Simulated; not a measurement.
# How far is PAW off for Ti$_{3}$Au?

```xyz
4
Lattice="4.1470 0.0000 0.0000 0.0000 4.1470 0.0000 0.0000 0.0000 4.1470" Properties=species:S:1:pos:R:3 pbc="T T T"
Ti    0.0000    2.0735    2.0735
Ti    2.0735    0.0000    2.0735
Ti    2.0735    2.0735    0.0000
Au    0.0000    0.0000    0.0000
```

Atom numbers follow the list: Ti1, Ti2, Ti3, Au4.

The geometry is COD entry 2310078, unchecked; take it as a test cell.

Spin polarisation is left out, and whether a magnetic state lies lower isn't shown here.

No spin–orbit coupling, which matters for the heavy atoms here.

Levels of theory: DFT, PBE, PAW with the program's default frozen-core files, scalar-relativistic; DFT, PBE, all-electron PAW with datasets made for the crystal, scalar-relativistic; DFT, PBE, all-electron LAPW, scalar-relativistic.

For PAW: a Γ-centred 8×8×8 k mesh, Fermi–Dirac smearing of 0.05 eV, cutoff 420 eV, no spin polarisation. The crystal-made all-electron datasets (AE datasets) take a cutoff of 260 eV at this cell. LAPW targets a basis error of 0.5 meV/atom. The runs share mesh, smearing and spin set-up. Plane-wave (PAW) pressures include the program's estimate of the Pulay term.

Stress and pressure are positive in compression.

No spin–orbit coupling: at heavy atoms the gradients can be off by tens of per cent for that reason.

In a metal, gradients converge slowly with the k mesh: the values move by tens of per cent from one mesh to another, at times in sign, so only the comparison on one mesh counts.

Levels count from the Fermi level.

```tsv
quantity	PAW	AE datasets	LAPW
pressure (GPa)	-6.25	-6.27	-6.28
highest filled level at X (eV)	-0.639	-0.639	-0.639
lowest empty level at X (eV)	0.785	0.785	0.785
highest filled level at R (eV)	-0.070	-0.072	-0.072
lowest empty level at R (eV)	0.597	0.595	0.595
highest filled level at M (eV)	-0.145	-0.145	-0.145
lowest empty level at M (eV)	1.052	1.052	1.052
field gradient Vzz at Ti1 (10²¹ V/m²)	-0.64	-0.72	–
```

PAW's pressure differs from the LAPW value by +0.02 GPa. Datasets made for the crystal and LAPW share parts of one code, so their agreement isn't an independent check.

Timing: 3 timed runs behind this (inputs of 4 atoms) took 20 to 32 s of wall time each, on one thread (processor not recorded). The program was a development build.
